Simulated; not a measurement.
Competing spin states in ZrVF6

```
CELL_PARAMETERS angstrom
0.00000 8.12100 8.12100
4.06050 0.00000 4.06050
4.06050 4.06050 0.00000
ATOMIC_POSITIONS crystal
Zr 0.00000 0.00000 0.00000
V 0.25000 0.50000 0.50000
F 0.12287 0.75425 0.24575
F 0.12287 0.75425 0.75425
F 0.37712 0.24575 0.75425
F 0.37712 0.24575 0.24575
F 0.12287 0.24575 0.75425
F 0.37712 0.75425 0.24575
Zr 0.50000 0.00000 0.00000
V 0.75000 0.50000 0.50000
F 0.62287 0.75425 0.24575
F 0.62287 0.75425 0.75425
F 0.87712 0.24575 0.75425
F 0.87712 0.24575 0.24575
F 0.62287 0.24575 0.75425
F 0.87712 0.75425 0.24575
```

Computed with plane-wave PAW DFT: PBE with U_eff = 3.1 eV on V d (all-electron-ortho-atomic projectors), 420 eV cutoff, 3×6×6 Γ-centred mesh, fermi-dirac occupations of width 0.050 eV. The atoms are fixed and numbered as listed; spin is collinear, without spin-orbit coupling.

The cycle has several fixed points for this cell. Moments (μB):

```
state    V2    V10  other atoms together  size of the net moment a cell
    A  0.00   0.00                  0.00                           0.00
    B  2.24  -2.24                  0.00                           0.00
    C  2.24   2.24                  0.10                           6.00
```

Site moments are taken in small spheres that don't touch (radius about 0.4 of the atom's shortest bond), so those of the magnetic atoms read low, and they needn't add up to the net moment. State A was run without spin polarisation.

Question: What is the order in energy at zero smearing?

Answer: State B (antiparallel, compensated) comes first by a margin too small to trust; C (parallel moments) lies 0.4 meV above it, A (without moments) lies 416 meV above it, all counted an atom of the cell. The two lowest differ by only 2.9 meV for each atom with a column above, which mesh or functional could overturn.

Question: What does magnetism gain here?

Answer: 416 meV an atom of the cell, or 3328 meV for each V atom, against state A, which has none. A run without spin would miss this and give wrong energies and forces. That state isn't the paramagnet, which keeps its moments, so this is no ordering energy, and a U raises it further by its penalty on part-filled orbitals.

The cell is that of a Crystallography Open Database entry, unchanged but doubled along one cell vector so that moments can oppose.

Caveats: only orders that fit this cell and collinear spins were tried, so the true order may need a larger cell or canted moments; atoms and cell are not relaxed, and each state would relax in its own way; the U is a value in common use, not computed for this crystal; the k mesh is coarse, so differences of a few meV are uncertain where a state is a metal; one start a pattern, so a lower state of the same pattern may exist; the nearest magnetic atoms form triangles, which frustrates antiparallel coupling, so the true order may be non-collinear or need another cell.
